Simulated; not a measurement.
## SnPt (P6_3/mmc): electronic heat capacity and spin susceptibility from the density of states

Computed with DFT PBE, scalar-relativistic, plane waves, PAW.

Settings: cutoff 420 eV, Γ-centred mesh 12×12×8 on the computed 4-atom cell, Gaussian smearing of 0.10 eV; no spin polarisation.

Relaxed cell: P6_3/mmc, a = 4.185 Å, b = 4.185 Å, c = 5.510 Å, α = 90.00°, β = 90.00°, γ = 120.00°, 4 atoms in the primitive cell. Whether it is the stable form of this composition wasn't checked.

The density of states at the Fermi level is 1.530 states/eV in the cell of 4 atoms (2 formula units; both spins, tetrahedra on a 18×18×12 mesh).

Q: What Sommerfeld coefficient and Pauli susceptibility does this give?

A: Per formula unit N(E_F) = 0.765 states/eV. γ = (π²/3) k_B² N(E_F) N_A = 2.357 mJ/(mol K²) per state/eV, so γ = 1.8 mJ/(mol K²), a mole of formula units. χ_P = μ_B² N(E_F) N_A = 3.23×10⁻⁵ emu/mol per state/eV gives 2.5×10⁻⁵ emu/mol. This is the bare band result: a measured γ of the same phase is as a rule larger by a factor 1 + λ from phonons and spin fluctuations, the spin part of χ is larger by the Stoner factor, and a measured χ also holds orbital and core terms. N(E_F) at one energy is sensitive to the mesh where the density of states has sharp peaks.

Spin-orbit coupling is left out, which matters for the bands of heavy elements.

Run time: the PBE single point behind this (4 atoms in its input) needed 89 s on one thread (processor not recorded). The program was a development build.
